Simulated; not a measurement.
**HfS2 (1T (CdI2) bulk type): Wannier functions and tight-binding models**

Aim: build maximally localised Wannier functions for HfS2 (1T (CdI2) bulk type) from several sets of trial orbitals, and check spreads and centres, and how well the models interpolate the bands. The runs, in order: PBE, anion s p, 6×6×4; PBE, anion s p, 6×6×2; PBE, anion s p, 12×12×4; PBE, anion p, 6×6×4; PBE, metal d and anion p, 6×6×4; PBE, metal d and anion p, disentangled, 6×6×4; PBE, metal d, 6×6×4; r2SCAN, anion s p, 6×6×4; r2SCAN, metal d and anion p, 6×6×4; HSE06, anion s p, 6×6×4; HSE06, metal d and anion p, disentangled, 6×6×4 (level, trial orbitals, Wannier mesh).

Method: plane waves, PAW.

**Experimental background.**

HfS₂, 1T phase (P-3m1): measured values for comparison with calculation

The lattice constants are a = 3.63 Å and c = 5.86 Å for the bulk crystal, quoted from earlier experiment [1, 2]. They suit a check of the relaxed one-layer cell, where c mainly tests the treatment of interlayer dispersion forces.

For the fundamental gap, which is indirect, the quoted experimental values are 1.96, 1.87 and 1.80 eV [1, 2]. This spread of 0.16 eV limits how finely a computed gap can be judged.

The absorption edge of bulk-like flakes moves by −5.13 meV/kbar under hydrostatic pressure at room temperature [1, 2]. The edge was found by extrapolating the squared absorption to zero, and the slope comes from a linear fit. With the help of calculations, the edge is attributed to the direct transition at Γ [1, 2]. The coefficient should therefore be set beside the computed shift of that transition, not that of the indirect gap.

Raman scattering on bulk crystals grown by vapour transport gives linear pressure coefficients of 2.14 cm⁻¹/GPa for the Eg mode, below the first pressure-driven transition, and 4.36 cm⁻¹/GPa for A1g, both at room temperature [3]. Calculated slopes are best taken from 1T cells relaxed at each pressure.

A refractive index of about 2.5 across the measured visible range was derived from the reflectance of a thick flake [4]. It is a single rough value for the whole range, and the reflectance of about 5.6% quoted with it does not match such an index, so it should not be used to judge a calculation.

Sources

[1] "Stress-Tuned Optical Transitions in Layered 1T-MX2 (M= Hf, Zr, Sn; X= S, Se) Crystals" (2022, arXiv:2210.12074)
[2] "Stress-Tuned Optical Transitions in Layered 1T-MX2 (M=Hf, Zr, Sn; X=S, Se) Crystals" (2022, doi:10.3390/nano12193433)
[3] "Pressure-driven phase transitions in bulk HfS$_2$" (2021, arXiv:2110.10991)
[4] "Strain-engineered inverse charge-funnelling in layered semiconductors" (2018, arXiv:1801.09434)

This is context; the session makes no direct comparison.

### Step 1. The system as given

Symmetry: P-3m1, No. 164, trigonal system. The conventional cell has a = 3.630 Å, b = 3.630 Å, c = 5.878 Å, α = 90.00°, β = 90.00°, γ = 120.00°. Hf (site symmetry -3m) is surrounded by 6 S at 2.54 Å. Around S (site symmetry 3m) lie 3 Hf at 2.54 Å.

Coordinates:

```
Hf S
1.0
     3.63030    0.00000    0.00000
    -1.81515    3.14393    0.00000
     0.00000    0.00000    5.87836
Hf S
1 2
Direct
  0.00000 0.00000 0.00000
  0.33333 0.66667 0.24463
  0.66667 0.33333 0.75537
```

Cell and atoms come from an earlier r2SCAN+rVV10 relaxation. No run includes spin-orbit coupling, which matters for Hf.

### Step 2. PBE, anion s p, 6×6×4

Contents of input.yaml:

```yaml
crystal:
  lattice:
    - [3.6302959557, 0.0, 0.0]
    - [-1.8151479779, 3.1439285209, 0.0]
    - [0.0, 0.0, 5.8783581771]
  atoms:
    - { symbol: Hf, position: [0.0, 0.0, 0.0] }
    - { symbol: S, position: [0.3333333333, 0.6666666667, 0.2446279701] }
    - { symbol: S, position: [0.6666666667, 0.3333333333, 0.7553720299] }
kpoints:
  mp_grid: { grid: [6, 6, 4] }
  band_path:
    path:
      - [[0.0, 0.0, 0.0], [0.5, -1.620956220467e-18, -1.01012625835e-33], [0.3333333333333, 0.3333333333333, 1.212883288566e-33], [0.0, 0.0, 0.0], [1.669981055873e-50, 9.452354627684e-51, 0.5], [0.5, -1.620956220467e-18, 0.5], [0.3333333333333, 0.3333333333333, 0.5], [1.669981055873e-50, 9.452354627684e-51, 0.5]]
      - [[0.5, -1.620956220467e-18, 0.5], [0.5, -1.620956220467e-18, -1.01012625835e-33]]
      - [[0.3333333333333, 0.3333333333333, 0.5], [0.3333333333333, 0.3333333333333, 1.212883288566e-33]]
    npoints: 10
hamiltonian:
  xc: pbe
scf:
  occupations: { method: fixed }
  n_extra_bands: 6
output:
  forces: false
  stress: false
  eigenvalues: true
  wannier:
    kmesh: [6, 6, 4]
    projections: [{ species: S, l: s, shell: 3 }, { species: S, l: p, shell: 3 }]
    minimise: true
    write_hr: true
    conv_tol: 1.0e-08
    max_iter: 3000
```

The run is started by

```console
dft run input.yaml --threads 4 --pin off --max-ram 3686MiB --backend cpu --events-out ev --progress --plain --runs-dir out
```

The log of the run:

```text
Warning: RAYON_NUM_THREADS=4 ignored (pool sized by the plan → 4); use --threads N
scf.n_extra_bands = 6 over 19 filled bands (N_el = 38.0): the run solves 25 bands
Engine: dft, x86_64-unknown-linux-gnu
Pseudopotentials: kind: paw
Pseudopotential: Hf, paw, valence charge 26, recommended cutoff 420 eV (normal), Hf.paw
Pseudopotential: S, paw, valence charge 6, recommended cutoff 420 eV (normal), S.paw
Functional definition: PBE
  parameter kappa = 0.804
  parameter beta = 0.06672455060314922
  exchange = pbe_x(kappa = kappa, mu = beta*pi^2/3)
  correlation = pbe_c(beta = beta)
Crystal: 3 atoms, lattice volume = 67.092 Å³
Basis set: ecut = 420 eV, 1315 PW (Γ)
Bands: 25, of which v1, the nominal top of the filled ones, is band 19 counted from 1 (18 counted from 0)
Symmetry: 12 space group operations
Space group: P-3m1 (ITA 164), of the structure as read, at distance tolerance 4.1e-5 Å
k-points: 24 of 144
Non-local potential: Hf, projectors of the file, l = 0: 3, l = 1: 2, l = 2: 2, l = 3: 3
Non-local potential: S, projectors of the file, l = 0: 2, l = 1: 2, l = 2: 2
PAW form: soft (Blöchl's): semilocal exchange-correlation on the pseudo side does not see the compensation charge
PAW one-centre angular grid: Hf, 590 points (default); XC on 64 Gauss nodes
PAW one-centre angular grid: S, 110 points (default); XC on 64 Gauss nodes
Initial density: superposition of atomic densities (neutral atoms: chi_scale 0, normalization atom), corrected by the library's trained network
Initial wavefunctions: pseudopotential atomic-orbital guess
Functional: x = pbe(κ = 0.804, μ = 0.2195149727645171), c = pbe(β = 0.06672455060314922)
SCF iter   1: F=—  HF=-17530.159811 eV  |F-HF|=—  |Δ(HF+E_count)|=         —  Δρ=1.38e-3  dr2=6.19e-4  ethr=1.77e-3  ⟨swp⟩=5.0  Hψ=2236  notcnv=0  defer=92
preconditioner: auto → Resta (q_TF=auto, 2.482 Å⁻¹)  ε∞=4.8  [insulator: Δε(μ)=1.040 eV  Ē_g=12.771 eV  n_scr=22 (ndim 8)  ℏωp=24.8 eV  f_vac=0.071  ε∞_Penn≈4.8]
SCF iter   2: F=—  HF=-17530.159334 eV  |F-HF|=—  |Δ(HF+E_count)|=   4.77e-4  Δρ=8.37e-4  dr2=2.54e-4  ethr=1.63e-6  ⟨swp⟩=2.7  Hψ=1331  notcnv=0  defer=93
SCF iter   3: F=—  HF=-17530.159673 eV  |F-HF|=—  |Δ(HF+E_count)|=   3.39e-4  Δρ=2.16e-4  dr2=9.99e-5  ethr=6.70e-7  ⟨swp⟩=2.0  Hψ=866  notcnv=0  defer=92
SCF iter   4: F=—  HF=-17530.159657 eV  |F-HF|=—  |Δ(HF+E_count)|=   1.60e-5  Δρ=9.22e-5  dr2=1.58e-5  ethr=2.63e-7  ⟨swp⟩=2.0  Hψ=661  notcnv=0  defer=27
SCF iter   5: F=—  HF=-17530.159661 eV  |F-HF|=—  |Δ(HF+E_count)|=   4.18e-6  Δρ=4.27e-5  dr2=2.22e-6  ethr=4.16e-8  ⟨swp⟩=2.0  Hψ=726  notcnv=0  defer=27
SCF iter   6: F=—  HF=-17530.159661 eV  |F-HF|=—  |Δ(HF+E_count)|=   1.48e-7  Δρ=1.65e-5  dr2=1.76e-7  ethr=5.86e-9  ⟨swp⟩=2.0  Hψ=1001  notcnv=0  defer=27
SCF iter   7: F=-17530.159661 eV  HF=-17530.159661 eV  |F-HF|=5.11e-8  |Δ(HF+E_count)|=   7.28e-8  Δρ=7.55e-6  dr2=5.08e-8  ethr=2.63e-10  ⟨swp⟩=7.9  Hψ=2247  notcnv=0
SCF 1 converged in 7 iterations: F = -17530.159661 eV  dr2 = 5.08e-8
NSCF: frozen V_eff on 93 k-points
NSCF: frozen V_eff on 27 k-points
the Wannier pass solved 27 of the 144 points of its mesh, and has the states at the others by symmetry: states obtained by the crystal's operations at points that were solved too leave a residual of 3.64e-13 eV (read by the count's bands and the next), within 1.11e-5 eV
SCF converged after 7 iterations
Free energy (F): -17530.159661 eV
Harris-Foulkes:  -17530.159661 eV  (|F-HF|=5.11e-8)
Internal energy: -17530.159661 eV  (E = F + TS)
E sigma→0 (E₀):  -17530.159661 eV
Fermi energy:    9.052849 eV
--- Per-component energies (eV) ---
  E_band       = -209.960829
  E_kinetic    = 634.750230
  E_local      = -8203.420305  (includes V_loc(G=0)·N_el)
  E_nonlocal   = -1186.832853
  E_hartree    = 3785.712403
  E_xc         = -494.253835
  E_vxc        = -440.998281  (∫ρ·V_xc dr)
  E_paw        = -8127.444232  (= ΣΔE_a)
  E_vpaw       = 1415.122967  (= ΣTr[D̂ρ^β])
  E_aug_tail   = 0.000002  (compensation charges beyond the density's cutoff)
  E_ewald      = -3938.671071
  E_smearing   = -0.000000  (= −TS)
  E_closure    = 0.000000  (closes the sum)
  Σ components = -17530.159661   (vs F -17530.159661, Δ=0.00e0)
--- Band table (eV; the first three rows and the last of 24) ---
  k-point 0: bands = ["-52.9921", "-21.6826", "-21.5663", "-21.5663", "-4.1087", "-3.1143", "-2.9499", "-2.9307", "-2.9307", "-2.9228", "-2.9228", "-2.9083", "-2.1870", "4.2559", "6.2031", "6.2031", "8.9411", "8.9411", "9.0528", "10.9800", "10.9800", "11.6251", "14.4279", "14.4279", "14.5482"]
  k-point 1: bands = ["-52.9921", "-21.6827", "-21.5663", "-21.5663", "-4.0071", "-3.1447", "-2.9499", "-2.9307", "-2.9307", "-2.9228", "-2.9228", "-2.9083", "-2.3420", "4.7093", "6.2228", "6.2228", "8.1837", "8.8739", "8.8739", "10.9584", "10.9584", "11.8102", "14.6343", "14.6343", "14.9452"]
  k-point 2: bands = ["-52.9921", "-21.6828", "-21.5663", "-21.5663", "-3.8761", "-3.2014", "-2.9499", "-2.9307", "-2.9307", "-2.9227", "-2.9227", "-2.9083", "-2.4954", "5.3853", "6.2431", "6.2431", "7.2184", "8.8080", "8.8080", "10.9364", "10.9364", "11.8891", "14.8622", "14.8622", "15.2103"]
  k-point 23: bands = ["-52.9848", "-21.7012", "-21.7012", "-21.6394", "-3.0298", "-3.0298", "-2.9384", "-2.9345", "-2.9307", "-2.9307", "-2.9136", "-2.4101", "-2.4101", "5.2825", "5.2913", "5.2913", "6.8186", "7.2099", "7.2099", "11.7756", "12.3606", "12.3606", "15.2649", "15.2649", "17.3048"]
Wannier search: line search 1 of at most 3000: gauge-dependent spread (as the search counts it) 4.0304224 Å², largest recent change 3.4e-1 Å² and fall left 1.1e-2 Å² against conv_tol 1.0e-8 Å², 0 stops escaped
```

It took 1.7 s on 4 threads of Intel Xeon Platinum 8488C (Sapphire Rapids), shared host; peak memory 0.41 GiB.

wannier.win, as written (k points left out):

```
! dft wannier90 interface
! projections by site (counted from 0) and shell: 1 3S, 2 3S, 1 3P, 2 3P
! states of the run's bands (counted from 1): 14-19, combinations of 5-13
! their least projectability: 0.7561
num_bands = 8
num_wann  = 8
num_iter  = 2000
conv_tol = 1e-8
conv_window = 5
guiding_centres = true
write_hr = true

begin unit_cell_cart
Ang
  3.6302959557045567  2.8867584945246984e-11  0.0
  -1.8151479778772783  3.1439285208816194  0.0
  0.0  0.0  5.8783581771
end unit_cell_cart

begin atoms_frac
Hf  0.0  0.0  0.0
S  0.3333333333333333  0.6666666666666666  0.2446279701
S  0.6666666666666666  0.3333333333333333  0.7553720299
end atoms_frac

mp_grid = 6 6 4
```

wannier.win names the bands that the functions span: 14-19, combinations of 5-13 (counted from 1; 19 are filled). Combinations are drawn from entangled bands, so such a model needn't follow any one band.

The head of wannier.spreads.toml:

```toml
omega_i_ang2 = 14.668515957272831
omega_d_ang2 = 0.027599392293470526
omega_od_ang2 = 2.0080171024719013
omega_total_ang2 = 16.704132452038202
least_projectability = 0.7560505337146415
b_vectors_match_mmn = true
n_iter = 33
converged = true
rejected_fitted_steps = 1
```

The functions (centres in Å, on-site energies from the top of the filled bands):

```
n       x      y      z  spread (Å²)  on-site (eV)  nearest atoms  distance (Å)
1   0.000  2.096  1.699        2.040        -4.518             S2          0.26
2   1.815  1.048  4.179        2.040        -4.518             S3          0.26
3   0.471  2.368  1.020        2.104        -4.981             S2          0.69
4  -0.471  2.368  1.020        2.104        -4.981             S2          0.69
5   0.000  1.552  1.020        2.104        -4.981             S2          0.69
6   1.344  0.776  4.858        2.104        -4.981             S3          0.69
7   2.286  0.776  4.858        2.104        -4.981             S3          0.69
8   1.815  1.592  4.858        2.104        -4.981             S3          0.69
```

The largest hoppings ⟨m, 0|H|n, R⟩, one of each Hermitian pair (signs follow the phases of the functions):

```
m  n      R  distance (Å)  t (eV)
6  7  0 0 0          0.94  -2.319
6  8  0 0 0          0.94  -2.319
3  4  0 0 0          0.94  -2.319
4  5  0 0 0          0.94  -2.319
3  5  0 0 0          0.94  -2.319
7  8  0 0 0          0.94  -2.319
1  3  0 0 0          0.87   2.256
1  4  0 0 0          0.87   2.256
```

Interpolated bands at the corners of the path, eV from the top of the filled bands:

```
point      e1      e2     e3     e4     e5     e6     e7     e8
    Γ  -13.17  -11.26  -4.81  -2.86  -2.86  -0.12  -0.12  -0.01
    M  -11.89  -11.32  -4.92  -2.91  -2.56  -2.54  -2.00  -1.38
    K  -11.48  -11.48  -4.09  -3.58  -3.58  -2.20  -2.20  -1.70
    Γ  -13.17  -11.26  -4.81  -2.86  -2.86  -0.12  -0.12  -0.01
    A  -12.94  -11.68  -3.68  -2.82  -2.82  -1.85  -0.26  -0.26
    L  -11.97  -11.22  -5.04  -3.54  -2.70  -2.40  -1.13  -0.93
    H  -11.48  -11.48  -3.78  -3.77  -3.77  -2.25  -1.86  -1.86
    A  -12.94  -11.68  -3.68  -2.82  -2.82  -1.85  -0.26  -0.26
    L  -11.97  -11.22  -5.04  -3.54  -2.70  -2.40  -1.13  -0.93
    M  -11.89  -11.32  -4.92  -2.91  -2.56  -2.54  -2.00  -1.38
    H  -11.48  -11.48  -3.78  -3.77  -3.77  -2.25  -1.86  -1.86
    K  -11.48  -11.48  -4.09  -3.58  -3.58  -2.20  -2.20  -1.70
```

Along the path each interpolated band stays within 0.08, 0.12, 0.02, 0.05, 0.04, 0.05, 0.05, 0.04 eV of the nearest computed level, from the lowest band up.

### Step 3. PBE, anion s p, 6×6×2

input.yaml, as its differences from that of step 2:

```diff
@@ -27,3 +27,3 @@
   wannier:
-    kmesh: [6, 6, 4]
+    kmesh: [6, 6, 2]
     projections: [{ species: S, l: s, shell: 3 }, { species: S, l: p, shell: 3 }]
@@ -33 +33,5 @@
     max_iter: 3000
+  write_density: true
+  write_potential: true
+  elf: true
+  volumetric_format: npy
```

The run is started by

```console
dft run input.yaml --threads 4 --pin off --max-ram 3686MiB --backend cpu --events-out ev --progress --plain --runs-dir out
```

The log of the run, cut to the lines that bear on the results:

```text
Warning: RAYON_NUM_THREADS=4 ignored (pool sized by the plan → 4); use --threads N
scf.n_extra_bands = 6 over 19 filled bands (N_el = 38.0): the run solves 25 bands
[...]
Pseudopotentials: kind: paw
Pseudopotential: Hf, paw, valence charge 26, recommended cutoff 420 eV (normal), Hf.paw
Pseudopotential: S, paw, valence charge 6, recommended cutoff 420 eV (normal), S.paw
Functional definition: PBE
[...]
Crystal: 3 atoms, lattice volume = 67.092 Å³
[...]
SCF converged after 7 iterations
Free energy (F): -17530.159661 eV
[...]
E sigma→0 (E₀):  -17530.159661 eV
Fermi energy:    9.052849 eV
[...]
--- Band table (eV; the first three rows and the last of 24) ---
[... band rows left out ...]
[...]
Wannier search: line search 1 of at most 3000: gauge-dependent spread (as the search counts it) 3.9951832 Å², largest recent change 2.8e-1 Å² and fall left 1.2e-2 Å² against conv_tol 1.0e-8 Å², 0 stops escaped
```

Wall time 1.4 s (4 threads of Intel Xeon Platinum 8488C (Sapphire Rapids), shared host); peak memory 0.41 GiB.

wannier.win names the bands that the functions span: 14-19, combinations of 5-13 (counted from 1; 19 are filled). Combinations are drawn from entangled bands, so such a model needn't follow any one band.

The head of wannier.spreads.toml:

```toml
omega_i_ang2 = 14.000601513747199
omega_d_ang2 = 0.025994706207977256
omega_od_ang2 = 2.0058727496433275
omega_total_ang2 = 16.032468969598504
least_projectability = 0.7560505337056234
b_vectors_match_mmn = true
n_iter = 29
converged = true
rejected_fitted_steps = 1
```

The functions (centres in Å, on-site energies from the top of the filled bands):

```
n       x      y      z  spread (Å²)  on-site (eV)  nearest atoms  distance (Å)
1   0.000  2.096  1.708        1.921        -4.253             S2          0.27
2   1.815  1.048  4.171        1.921        -4.253             S3          0.27
3   0.478  2.372  1.033        2.032        -5.069             S2          0.69
4  -0.478  2.372  1.033        2.032        -5.069             S2          0.69
5   0.000  1.544  1.033        2.032        -5.069             S2          0.69
6   1.337  0.772  4.846        2.032        -5.069             S3          0.69
7   2.294  0.772  4.846        2.032        -5.069             S3          0.69
8   1.815  1.600  4.846        2.032        -5.069             S3          0.69
```

Along the path each interpolated band stays within 0.08, 0.12, 0.05, 0.05, 0.04, 0.11, 0.05, 0.04 eV of the nearest computed level, from the lowest band up.

### Step 4. PBE, anion s p, 12×12×4

input.yaml, as its differences from that of step 3:

```diff
@@ -27,3 +27,3 @@
   wannier:
-    kmesh: [6, 6, 2]
+    kmesh: [12, 12, 4]
     projections: [{ species: S, l: s, shell: 3 }, { species: S, l: p, shell: 3 }]
@@ -33,5 +33 @@
     max_iter: 3000
-  write_density: true
-  write_potential: true
-  elf: true
-  volumetric_format: npy
```

The run is started by

```console
dft run input.yaml --threads 4 --pin off --max-ram 3686MiB --backend cpu --events-out ev --progress --plain --runs-dir out
```

The log of the run, cut to the lines that bear on the results:

```text
Warning: RAYON_NUM_THREADS=4 ignored (pool sized by the plan → 4); use --threads N
scf.n_extra_bands = 6 over 19 filled bands (N_el = 38.0): the run solves 25 bands
[...]
Pseudopotentials: kind: paw
Pseudopotential: Hf, paw, valence charge 26, recommended cutoff 420 eV (normal), Hf.paw
Pseudopotential: S, paw, valence charge 6, recommended cutoff 420 eV (normal), S.paw
Functional definition: PBE
[...]
Crystal: 3 atoms, lattice volume = 67.092 Å³
[...]
SCF converged after 7 iterations
Free energy (F): -17530.159661 eV
[...]
E sigma→0 (E₀):  -17530.159661 eV
Fermi energy:    9.052849 eV
[...]
--- Band table (eV; the first three rows and the last of 24) ---
[... band rows left out ...]
[...]
Wannier search: line search 1 of at most 3000: gauge-dependent spread (as the search counts it) 4.0959294 Å², largest recent change 4.0e-1 Å² and fall left 4.9e-3 Å² against conv_tol 1.0e-8 Å², 0 stops escaped
```

Wall time 3.3 s (4 threads of Intel Xeon Platinum 8488C (Sapphire Rapids), shared host); peak memory 0.63 GiB.

wannier.win names the bands that the functions span: 14-19, combinations of 5-13 (counted from 1; 19 are filled). Combinations are drawn from entangled bands, so such a model needn't follow any one band.

The head of wannier.spreads.toml:

```toml
omega_i_ang2 = 16.72824218080791
omega_d_ang2 = 0.02796802957961768
omega_od_ang2 = 1.963138747566958
omega_total_ang2 = 18.719348957954487
least_projectability = 0.7560505337146415
b_vectors_match_mmn = true
n_iter = 29
converged = true
rejected_fitted_steps = 1
```

The functions (centres in Å, on-site energies from the top of the filled bands):

```
n       x      y      z  spread (Å²)  on-site (eV)  nearest atoms  distance (Å)
1   0.000  2.096  1.695        2.199        -4.451             S2          0.26
2   1.815  1.048  4.183        2.199        -4.451             S3          0.26
3  -0.468  2.366  1.021        2.387        -5.002             S2          0.68
4   0.468  2.366  1.021        2.387        -5.002             S2          0.68
5   0.000  1.556  1.021        2.387        -5.002             S2          0.68
6   1.348  0.778  4.857        2.387        -5.002             S3          0.68
7   2.283  0.778  4.857        2.387        -5.002             S3          0.68
8   1.815  1.588  4.857        2.387        -5.002             S3          0.68
```

Along the path each interpolated band stays within 0.13, 0.12, 0.01, 0.00, 0.00, 0.01, 0.00, 0.00 eV of the nearest computed level, from the lowest band up.

(Part 1 of 4 ends here.)
